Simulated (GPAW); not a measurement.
# KCl (Sylvite) (Fm-3m) in GPAW: a series of runs, part 2 of 2

GPAW 26.7.0. Earlier steps stand in the parts before.

## 4. Equation of state, PBEsol

File run.py:

```python
from ase import Atoms
from ase.eos import EquationOfState
from ase.io import Trajectory
from ase.units import GPa
from gpaw import GPAW, PW, setup_paths

setup_paths.insert(0, '.')

atoms = Atoms(['K', 'Cl'],
              cell=[[0.0, 3.14647, 3.14647],
                    [3.14647, 0.0, 3.14647],
                    [3.14647, 3.14647, 0.0]],
              scaled_positions=[[0.0, 0.0, 0.0],
                                [0.5, 0.5, 0.5]],
              pbc=True)

traj = Trajectory('eos.traj', 'w')
volumes, energies = [], []
for x in [0.94, 0.96, 0.98, 1.0, 1.02, 1.04, 1.06]:
    a = atoms.copy()
    a.set_cell(atoms.cell * x**(1 / 3), scale_atoms=True)
    calc = GPAW(mode=PW(600),
                xc='PBEsol',
                kpts={'size': (7, 7, 7), 'gamma': True},
                occupations={'name': 'fermi-dirac', 'width': 0.05},
                nbands=16,
                convergence={'density': 1e-05, 'energy': 1e-05},
                maxiter=150,
                txt=f'eos-{x:.2f}.txt')
    a.calc = calc
    energies.append(a.get_potential_energy(force_consistent=True))
    volumes.append(a.get_volume())
    p = -a.get_stress()[:3].mean() / GPa
    calc.write(f'eos-{x:.2f}.gpw')
    traj.write(a)
    print(f'{x:.2f} {volumes[-1]:10.4f} A^3 {energies[-1]:14.6f} eV {p:9.3f} GPa', flush=True)

v0, e0, B = EquationOfState(volumes, energies, eos='birchmurnaghan').fit()
print(f'V0 = {v0:.4f} A^3, E0 = {e0:.6f} eV, B0 = {B / GPa:.2f} GPa')
```

Potentials or basis: PAW data sets generated in the run's folder for this functional, pw.

Run with:

```console
gpaw-setup -f PBEsol Cl K
OMP_NUM_THREADS=1 python run.py
```

The program printed:

```text
__  _  _
 | _ |_)|_||  |
 |__||  | ||/\| - 26.7.0

Input parameters:
  mode=PW(ecut=600.0),
  convergence={'density': 1e-05, 'energy': 1e-05},
  kpts=MonkhorstPack(size=(7, 7, 7), gamma=True),
  maxiter=150,
  nbands=16,
  occupations=Occupations(name='fermi-dirac', width=0.05),
  xc=XC(name='PBEsol')

Diagonalizing LCAO Hamiltonian
Converting LCAO to pw mode

                Cl

       K

Atoms  # Å, Bohr magnetons
|   | symbol |        x |        y |        z |    initial magnetic moments |
|---|--------|----------|----------|----------|-----------------------------|
| 0 |      K | 0.000000 | 0.000000 | 0.000000 | ( 0.0000,  0.0000,  0.0000) |
| 1 |     Cl | 3.082238 | 3.082238 | 3.082238 | ( 0.0000,  0.0000,  0.0000) |

Unit cell  # Å
| periodic |        x |        y |        z |  lengths |    angles |
|----------|----------|----------|----------|----------|-----------|
|      yes | 0.000000 | 3.082238 | 3.082238 | 4.358943 | 60.000000 |
|      yes | 3.082238 | 0.000000 | 3.082238 | 4.358943 | 60.000000 |
|      yes | 3.082238 | 3.082238 | 0.000000 | 4.358943 | 60.000000 |

Number of symmetries: 48
Symmetry operations  # r_c * U_cc + t_c -> r_c
|    | kind |            matrix            |
|----|------|------------------------------|
|  0 |  σ   |  1, 0, 0,  1, 0,-1,  1,-1, 0 |
|  1 |  C2  |  1, 0, 0,  1,-1, 0,  1, 0,-1 |
|  2 |  E   |  1, 0, 0,  0, 1, 0,  0, 0, 1 |
|  3 |  σ   |  1, 0, 0,  0, 0, 1,  0, 1, 0 |
|  4 |  C4  |  1, 0,-1,  1, 0, 0,  1,-1, 0 |
|  5 |  S6  |  1, 0,-1,  1,-1, 0,  1, 0, 0 |
|  6 |  σ   |  1, 0,-1,  0, 1,-1,  0, 0,-1 |
|  7 |  C3  |  1, 0,-1,  0, 0,-1,  0, 1,-1 |
|  8 |  S6  |  1,-1, 0,  1, 0, 0,  1, 0,-1 |
|  9 |  C4  |  1,-1, 0,  1, 0,-1,  1, 0, 0 |
| 10 |  C3  |  1,-1, 0,  0,-1, 1,  0,-1, 0 |
| 11 |  σ   |  1,-1, 0,  0,-1, 0,  0,-1, 1 |
| 12 |  σ   |  0, 1, 0,  1, 0, 0,  0, 0, 1 |
| 13 |  C4  |  0, 1, 0,  0, 1,-1, -1, 1, 0 |
| 14 |  C3  |  0, 1, 0,  0, 0, 1,  1, 0, 0 |
| 15 |  S6  |  0, 1, 0, -1, 1, 0,  0, 1,-1 |
| 16 |  C2  |  0, 1,-1,  1, 0,-1,  0, 0,-1 |
| 17 |  σ   |  0, 1,-1,  0, 1, 0, -1, 1, 0 |
| 18 |  S4  |  0, 1,-1,  0, 0,-1,  1, 0,-1 |
| 19 |  C4  |  0, 1,-1, -1, 1, 0,  0, 1, 0 |
| 20 |  C3  |  0, 0, 1,  1, 0, 0,  0, 1, 0 |
| 21 |  σ   |  0, 0, 1,  0, 1, 0,  1, 0, 0 |
| 22 |  S6  |  0, 0, 1,  0,-1, 1, -1, 0, 1 |
| 23 |  C4  |  0, 0, 1, -1, 0, 1,  0,-1, 1 |
| 24 |  S4  |  0, 0,-1,  1, 0,-1,  0, 1,-1 |
| 25 |  C3  |  0, 0,-1,  0, 1,-1,  1, 0,-1 |
| 26 |  C2  |  0, 0,-1,  0,-1, 0, -1, 0, 0 |
| 27 |  S6  |  0, 0,-1, -1, 0, 0,  0,-1, 0 |
| 28 |  S4  |  0,-1, 1,  1,-1, 0,  0,-1, 0 |
| 29 |  C4  |  0,-1, 1,  0, 0, 1, -1, 0, 1 |
| 30 |  C2  |  0,-1, 1,  0,-1, 0,  1,-1, 0 |
| 31 |  σ   |  0,-1, 1, -1, 0, 1,  0, 0, 1 |
| 32 |  C3  |  0,-1, 0,  1,-1, 0,  0,-1, 1 |
| 33 |  S6  |  0,-1, 0,  0, 0,-1, -1, 0, 0 |
| 34 |  S4  |  0,-1, 0,  0,-1, 1,  1,-1, 0 |
| 35 |  C2  |  0,-1, 0, -1, 0, 0,  0, 0,-1 |
| 36 |  C2  | -1, 1, 0,  0, 1, 0,  0, 1,-1 |
| 37 |  S6  | -1, 1, 0,  0, 1,-1,  0, 1, 0 |
| 38 |  S4  | -1, 1, 0, -1, 0, 1, -1, 0, 0 |
| 39 |  C3  | -1, 1, 0, -1, 0, 0, -1, 0, 1 |
| 40 |  S6  | -1, 0, 1,  0, 0, 1,  0,-1, 1 |
| 41 |  C2  | -1, 0, 1,  0,-1, 1,  0, 0, 1 |
| 42 |  C3  | -1, 0, 1, -1, 1, 0, -1, 0, 0 |
| 43 |  S4  | -1, 0, 1, -1, 0, 0, -1, 1, 0 |
| 44 |  C2  | -1, 0, 0,  0, 0,-1,  0,-1, 0 |
| 45 |  i   | -1, 0, 0,  0,-1, 0,  0, 0,-1 |
| 46 |  σ   | -1, 0, 0, -1, 1, 0, -1, 0, 1 |
| 47 |  C2  | -1, 0, 0, -1, 0, 1, -1, 1, 0 |

BZ-sampling:
  Number of BZ points: 343
  Number of IBZ points: 20

  Monkhorst-Pack size: [7, 7, 7]
  Monkhorst-Pack shift: [0, 0, 0]

K-points  # in reciprocal-cell coordinates
|     |                                coordinates |     weight |
|-----|--------------------------------------------|------------|
|   0 | (  0.00000000,   0.00000000,   0.00000000) | 0.00291545 |
|   1 | (  0.14285714,   0.14285714,   0.00000000) | 0.01749271 |
|   2 | (  0.14285714,   0.14285714,   0.14285714) | 0.02332362 |
|   3 | (  0.28571429,   0.14285714,   0.14285714) | 0.03498542 |
|   4 | (  0.28571429,   0.28571429,   0.00000000) | 0.01749271 |
|   5 | (  0.28571429,   0.28571429,   0.14285714) | 0.06997085 |
|   6 | (  0.28571429,   0.28571429,   0.28571429) | 0.02332362 |
|   7 | (  0.42857143,  -0.28571429,  -0.28571429) | 0.03498542 |
|   8 | (  0.42857143,   0.28571429,  -0.42857143) | 0.13994169 |
|   9 | (  0.42857143,   0.28571429,  -0.28571429) | 0.06997085 |
| ... |                                            |            |
|  19 | (  0.42857143,   0.42857143,   0.42857143) | 0.02332362 |

Plane wave coefficients: 1968
Cutoff: 600.0 eV

Spin-components: 1 (collinear spins)
Bands:           16
Projectors:      10
Spin-degeneracy: 2
Datatype:        complex128

Parallelization:
  kpt:    1
  domain: 1
  band:   1

Density:
  Valence electrons: 16.0
  Components: 1
  Grid points: [25 25 25]
  Charge: 0.0  # |e|

Potential:
  Grid points: [25 25 25]

species:
  K:
    name:    Potassium
    Z:       19.0
    valence: 9
    core:    10
    charge:  0.0  # [|e|]
    compensation charges:
      type: gauss
      rc: 0.35  # [Å]
      lmax: 2
    cutoffs:
      filter: 1.91  # [Å]
      core: 1.27  # [Å]
    projectors
    | kind |    occ | energy [eV] | rcut [Å] |
    |------|--------|-------------|----------|
    |   3s |  2.000 |     -35.262 |    1.122 |
    |   4s |  1.000 |      -2.301 |    1.122 |
    |   3p |  6.000 |     -18.797 |    1.106 |
    |    p |        |       8.414 |    1.106 |
    |    d |        |       0.000 |    0.937 |

    Using partial waves for K as LCAO basis

  Cl:
    name:    Chlorine
    Z:       17.0
    valence: 7
    core:    10
    charge:  0.0  # [|e|]
    compensation charges:
      type: gauss
      rc: 0.25  # [Å]
      lmax: 2
    cutoffs:
      filter: 1.40  # [Å]
      core: 1.49  # [Å]
    projectors
    | kind |    occ | energy [eV] | rcut [Å] |
    |------|--------|-------------|----------|
    |   3s |  2.000 |     -20.615 |    0.794 |
    |   3p |  5.000 |      -8.561 |    0.794 |
    |    s |        |       6.597 |    0.794 |
    |    p |        |      18.651 |    0.794 |
    |    d |        |       0.000 |    0.794 |

    Using partial waves for Cl as LCAO basis

Reference energy: -28896.529748  # eV

eigensolver:
  PPCG
  Converge bands: occupied
  niter=2

density mixing:
  MSR1-Mixer
  Pratt-step length: 0.05
  Maximum mixing coefficient: 0.75
  Old densities: 10
  SVD Regularization: 0.005
  Good broyden scale: 1.0
  Trust region scale: 1.0
  Backstep threshold: 4.0
  History deletion threshold: 6.0
  Fourier metric: weight=20.0, sigma=0.015

occupation numbers:
  Fermi-Dirac:
    width: 0.0500  # eV

poisson solver:
  ecut: 4800.0  # eV

xc functional:
  name: PBEsol with 2 nearest neighbor stencil

convergence criteria:
[... 6 lines left out ...]
|iter     | |      energy | eigst |  dens |
|---------|-|-------------|-------|-------|
|iter:   1| |   -7.341778 | -0.21 |       |
|iter:   2| |   -7.311601 | -2.38 | -1.33 |
|iter:   3| |   -7.181063 | -1.98 | -1.36 |
|iter:   4| |   -7.183790 | -3.26 | -1.73 |
|iter:   5| |   -7.186018 | -4.19 | -2.11 |
|iter:   6| |   -7.186202 | -5.41 | -2.80 |
|iter:   7| |   -7.186213 | -6.66 | -3.50 |
|iter:   8| |   -7.186214c| -7.49c| -4.02 |
|iter:   9| |   -7.186214c| -8.29c| -5.07c|

Converged in 9 steps
Energy contributions relative to reference atoms: (reference = -28896.529748)

Energy contributions:
  Kinetic:           3.924753
  Coulomb:          -3.145769
  Zero:             -0.663545
  External:          0.000000
  Xc:               -7.301652
  Entropy:          -0.000000
  Spinorbit:         0.000000
  ----------------------------
  Free energy:      -7.186214
  Extrapolated:     -7.186214

dipole moment: (-22.461524, -22.461524, -22.461524)  # |e|*Ang

Fermi level: 2.069
Eigenvalues  # (at kpt = [0.000, 0.000, 0.000])
| band index |      eig [eV] | occ [0-2] |
|------------|---------------|-----------|
|          0 |       -26.919 |     2.000 |
|          1 |       -12.207 |     2.000 |
|          2 |       -10.481 |     2.000 |
|          3 |       -10.481 |     2.000 |
|          4 |       -10.481 |     2.000 |
|          5 |        -0.043 |     2.000 |
[... 8 lines left out ...]
|         14 |        12.899 |     0.000 |
|         15 |        16.301 |     0.000 |

Gap: 5.233 eV
Transition (v -> c):
  (s=0, k=0, n=7, [0.00, 0.00, 0.00]) -> (s=0, k=0, n=8, [0.00, 0.00, 0.00])
No difference between direct/indirect transitions

Stress tensor  # eV/Ang^3
|         x |         y |         z |
|-----------|-----------|-----------|
| -0.004371 | -0.000000 | -0.000000 |
| -0.000000 | -0.004371 | -0.000000 |
| -0.000000 | -0.000000 | -0.004371 |

# Writing to eos-0.94.gpw (mode='')
```

What came out:

| Item | Value |
| --- | --- |
| Equilibrium volume | 30.40 Å³/atom |
| Bulk modulus | 18.8 GPa |
| Pressure derivative of the bulk modulus | 5.8 (rough: it moves with the points fitted) |

Energy against volume, from the lowest point:
| volume (Å³/atom) | energy (meV/atom) |
| --- | --- |
| 29.282 | 2.60 |
| 29.905 | 0.47 |
| 30.528 | 0.00 |
| 31.151 | 1.06 |
| 31.774 | 3.29 |
| 32.397 | 6.65 |
| 33.020 | 11.00 |

## 5. Band structure, r2SCAN

File run.py:

```python
from ase import Atoms
from ase.dft.bandgap import bandgap
from ase.io import write
from ase.units import GPa
from gpaw import GPAW, PW

atoms = Atoms(['K', 'Cl'],
              cell=[[0.0, 3.14647, 3.14647],
                    [3.14647, 0.0, 3.14647],
                    [3.14647, 3.14647, 0.0]],
              scaled_positions=[[0.0, 0.0, 0.0],
                                [0.5, 0.5, 0.5]],
              pbc=True)

calc = GPAW(mode=PW(600),
            xc='MGGA_X_R2SCAN+MGGA_C_R2SCAN',
            kpts={'size': (7, 7, 7), 'gamma': True},
            occupations={'name': 'fermi-dirac', 'width': 0.05},
            nbands=16,
            convergence={'density': 1e-05, 'energy': 1e-05},
            maxiter=150,
            txt='gpaw.txt')
atoms.calc = calc
energy = atoms.get_potential_energy()
forces = atoms.get_forces()
stress = atoms.get_stress()
calc.write('gs.gpw')
write('result.traj', atoms)
print(f'Energy: {energy:.6f} eV')
print('Forces (eV/A):')
print(forces.round(4))
print('Stress (GPa):', (stress / GPa).round(3))
print('Fermi level:', round(calc.get_fermi_level(), 4), 'eV')
print(f'Gap: {bandgap(calc)[0]:.4f} eV, direct: {bandgap(calc, direct=True)[0]:.4f} eV')

path = atoms.cell.bandpath('GXWKGLUWLK,UX', npoints=80, eps=1e-4)
bs_calc = calc.fixed_density(kpts=path, symmetry='off', nbands=29,
                             convergence={'bands': 'CBM+6.0', 'eigenstates': 1e-6}, txt='bands.txt')
bs = bs_calc.band_structure()
bs.write('bs.json')
print(f'Gap on the path: {bandgap(bs_calc)[0]:.4f} eV')
```

Potentials or basis: GPAW PAW data sets (gpaw-data 1.2.1), pw.

Run with:

```console
OMP_NUM_THREADS=1 python run.py
```

gpaw.txt:

```text
__  _  _
 | _ |_)|_||  |
 |__||  | ||/\| - 26.7.0

Input parameters:
  mode=PW(ecut=600.0),
  convergence={'density': 1e-05, 'energy': 1e-05},
  kpts=MonkhorstPack(size=(7, 7, 7), gamma=True),
  maxiter=150,
  nbands=16,
  occupations=Occupations(name='fermi-dirac', width=0.05),
  xc=XC(name='MGGA_X_R2SCAN+MGGA_C_R2SCAN')

Diagonalizing LCAO Hamiltonian
Converting LCAO to pw mode

                 Cl

       K

Atoms  # Å, Bohr magnetons
|   | symbol |        x |        y |        z |    initial magnetic moments |
|---|--------|----------|----------|----------|-----------------------------|
| 0 |      K | 0.000000 | 0.000000 | 0.000000 | ( 0.0000,  0.0000,  0.0000) |
| 1 |     Cl | 3.146470 | 3.146470 | 3.146470 | ( 0.0000,  0.0000,  0.0000) |

Unit cell  # Å
| periodic |        x |        y |        z |  lengths |    angles |
|----------|----------|----------|----------|----------|-----------|
|      yes | 0.000000 | 3.146470 | 3.146470 | 4.449781 | 60.000000 |
|      yes | 3.146470 | 0.000000 | 3.146470 | 4.449781 | 60.000000 |
|      yes | 3.146470 | 3.146470 | 0.000000 | 4.449781 | 60.000000 |

Number of symmetries: 48
Symmetry operations  # r_c * U_cc + t_c -> r_c
|    | kind |            matrix            |
|----|------|------------------------------|
|  0 |  σ   |  1, 0, 0,  1, 0,-1,  1,-1, 0 |
|  1 |  C2  |  1, 0, 0,  1,-1, 0,  1, 0,-1 |
|  2 |  E   |  1, 0, 0,  0, 1, 0,  0, 0, 1 |
|  3 |  σ   |  1, 0, 0,  0, 0, 1,  0, 1, 0 |
|  4 |  C4  |  1, 0,-1,  1, 0, 0,  1,-1, 0 |
|  5 |  S6  |  1, 0,-1,  1,-1, 0,  1, 0, 0 |
[... 156 lines left out ...]

occupation numbers:
  Fermi-Dirac:
    width: 0.0500  # eV

poisson solver:
  ecut: 4800.0  # eV

xc functional:
  name: MGGA_X_R2SCAN+MGGA_C_R2SCAN with 2 nearest neighbor stencil

convergence criteria:
[... 6 lines left out ...]
|iter     | |      energy | eigst |  dens |
|---------|-|-------------|-------|-------|
|iter:   1| |  -21.039729 | -0.05 |       |
|iter:   2| |  -16.415123 | -1.40 | -1.31 |
|iter:   3| |  -16.361902 | -1.44 | -1.29 |
|iter:   4| |  -16.308076 | -2.84 | -1.43 |
|iter:   5| |  -16.285411 | -2.53 | -1.59 |
|iter:   6| |  -16.284695 | -4.06 | -2.40 |
|iter:   7| |  -16.284612 | -4.74 | -2.72 |
|iter:   8| |  -16.284610c| -6.50 | -3.60 |
|iter:   9| |  -16.284609c| -7.01 | -4.01 |
|iter:  10| |  -16.284609c| -7.76c| -4.93 |
|iter:  11| |  -16.284609c| -8.55c| -5.83c|

Converged in 11 steps
Energy contributions relative to reference atoms: (reference = -28937.202614)

Energy contributions:
  Kinetic:          -4.444005
  Coulomb:           5.025333
  Zero:             -0.818398
  External:          0.000000
  Xc:              -16.047538
  Entropy:          -0.000000
  Spinorbit:         0.000000
  ----------------------------
  Free energy:     -16.284609
  Extrapolated:    -16.284609

dipole moment: (-22.954661, -22.954661, -22.954661)  # |e|*Ang

Fermi level: 0.831
Eigenvalues  # (at kpt = [0.000, 0.000, 0.000])
| band index |      eig [eV] | occ [0-2] |
|------------|---------------|-----------|
|          0 |       -28.959 |     2.000 |
|          1 |       -13.419 |     2.000 |
|          2 |       -11.678 |     2.000 |
|          3 |       -11.678 |     2.000 |
|          4 |       -11.678 |     2.000 |
|          5 |        -0.754 |     2.000 |
[... 8 lines left out ...]
|         14 |        12.616 |     0.000 |
|         15 |        16.034 |     0.000 |

Gap: 5.831 eV
Transition (v -> c):
  (s=0, k=0, n=7, [0.00, 0.00, 0.00]) -> (s=0, k=0, n=8, [0.00, 0.00, 0.00])
No difference between direct/indirect transitions

Forces  # eV/Ang
|       x |        y |       z |
|---------|----------|---------|
| 0.00000 |  0.00000 | 0.00000 |  # K    0
| 0.00000 | -0.00000 | 0.00000 |  # Cl   1

Stress tensor  # eV/Ang^3
|         x |         y |         z |
|-----------|-----------|-----------|
|  0.000658 | -0.000000 | -0.000000 |
| -0.000000 |  0.000658 |  0.000000 |
| -0.000000 |  0.000000 |  0.000658 |

# Writing to gs.gpw (mode='')
```

stdout:

```text
Energy: -16.284609 eV
Forces (eV/A):
[[ 0.  0.  0.]
 [ 0. -0.  0.]]
Stress (GPa): [ 0.105  0.105  0.105  0.    -0.    -0.   ]
Fermi level: 0.8312 eV
Gap: 5.8305 eV, direct: 5.8305 eV
Gap on the path: 5.8305 eV
```

What came out:

| Item | Value |
| --- | --- |
| Free energy | -16.2846 eV |
| Pressure | -0.1 GPa |
| Band gap on the k mesh | 5.83 eV, direct |
| Band gap along the path | 5.83 eV, direct |

Levels at the corners of the path, in eV from the valence-band top:
| point | band 6 | band 7 | band 8 | band 9 | band 10 | band 11 |
| --- | --- | --- | --- | --- | --- | --- |
| Γ | 0.00 | 0.00 | 0.00 | 5.83 | 9.01 | 9.01 |
| X | -0.67 | -0.23 | -0.23 | 7.03 | 9.20 | 10.68 |
| W | -0.48 | -0.48 | -0.48 | 8.58 | 8.58 | 10.34 |
| K | -0.57 | -0.55 | -0.29 | 7.80 | 9.65 | 10.18 |
| Γ | 0.00 | 0.00 | 0.00 | 5.83 | 9.01 | 9.01 |
| L | -1.04 | -0.32 | -0.32 | 8.11 | 9.24 | 11.26 |
| U | -0.57 | -0.55 | -0.29 | 7.80 | 9.65 | 10.18 |
| W | -0.48 | -0.48 | -0.48 | 8.58 | 8.58 | 10.34 |
| L | -1.04 | -0.32 | -0.32 | 8.11 | 9.24 | 11.26 |
| K | -0.57 | -0.55 | -0.29 | 7.80 | 9.65 | 10.18 |
| U | -0.57 | -0.55 | -0.29 | 7.80 | 9.65 | 10.18 |
| X | -0.67 | -0.23 | -0.23 | 7.03 | 9.20 | 10.68 |

Caveat: the PAW data sets were made with another functional, which shifts forces and pressure a little.

## 6. The runs side by side

```tsv
task	level	potentials or basis	band path	band points	gap on the mesh (eV)	pressure (GPa)
equation of state	LDA	the program's PAW data sets (release 1.2.1) made for this functional, pw	-	-	-	-
band structure	PBEsol	PAW data sets generated in the run's folder for this functional, pw	GXWKGLUWLK,UX	80	5.03	-0.5
equation of state	PBEsol	PAW data sets generated in the run's folder for this functional, pw	-	-	-	-
band structure	r2SCAN	GPAW PAW data sets (gpaw-data 1.2.1), pw	GXWKGLUWLK,UX	80	5.83	-0.1
```

Alike in all rows: no spin polarisation; cell as given; k mesh 7 × 7 × 7; cutoff (eV) 600; smearing fermi-dirac 0.05 eV.

Caveats: the minimum lies near or beyond the end of the volumes run (some runs); the PAW data sets were made with another functional, which shifts forces and pressure a little (some runs).

Absolute energies hang on the potentials; compare differences alone.

## 7. Against experiment

Step 3. Against the measured gap of KCl, 8.68 eV (a printed reference work, monograph), the calculated 5.03 eV is off by -3.65 eV. The value is that of PBEsol, without temperature or zero-point motion. Semilocal functionals fall short of measured gaps as a rule.

Step 5. A measured gap of KCl is 8.68 eV (a printed reference work, monograph); the calculated 5.83 eV misses it by -2.85 eV. The value is that of r2SCAN, without temperature or zero-point motion.
